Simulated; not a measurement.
## HfCo (Pm-3m): electronic heat capacity and spin susceptibility from the density of states

These are results of DFT PBEsol, scalar-relativistic, plane waves, PAW, not measurements.

Cutoff 420 eV; k points 14×14×14 on the computed 2-atom cell (Γ-centred); Gaussian smearing, width 0.10 eV; no spin polarisation.

Relaxed cell: Pm-3m, a = 3.110 Å, b = 3.110 Å, c = 3.110 Å, α = 90.00°, β = 90.00°, γ = 90.00°, 2 atoms in the primitive cell. Whether it is the stable form of this composition wasn't checked.

The density of states at the Fermi level is 2.185 states/eV in the cell of 2 atoms (1 formula unit; both spins, tetrahedra on a 21×21×21 mesh).

Question: What Sommerfeld coefficient and Pauli susceptibility does this give?

Answer: Per formula unit N(E_F) = 2.185 states/eV. γ = (π²/3) k_B² N(E_F) N_A = 2.357 mJ/(mol K²) per state/eV, so γ = 5.2 mJ/(mol K²), a mole of formula units. χ_P = μ_B² N(E_F) N_A = 3.23×10⁻⁵ emu/mol per state/eV gives 7.1×10⁻⁵ emu/mol. This is the bare band result: a measured γ of the same phase is as a rule larger by a factor 1 + λ from phonons and spin fluctuations, the spin part of χ is larger by the Stoner factor, and a measured χ also holds orbital and core terms. N(E_F) at one energy is sensitive to the mesh where the density of states has sharp peaks.

Spin-orbit coupling is left out, which matters for the bands of heavy elements.

A ferromagnetic start lost its moments in a first run, so spin was left out; other magnetic orders weren't tried.

A run of the PBEsol single point behind this (2 atoms in its input) took 43 s (wall time) on one thread of Arm Neoverse N1, with a peak memory of 0.41 GiB. Command: `dft run input.yaml --threads 1 --pin off --max-ram 2560MiB --backend cpu --events-out ev --progress --plain --runs-dir out`. The host was shared, so the time is rough. The program was a development build.
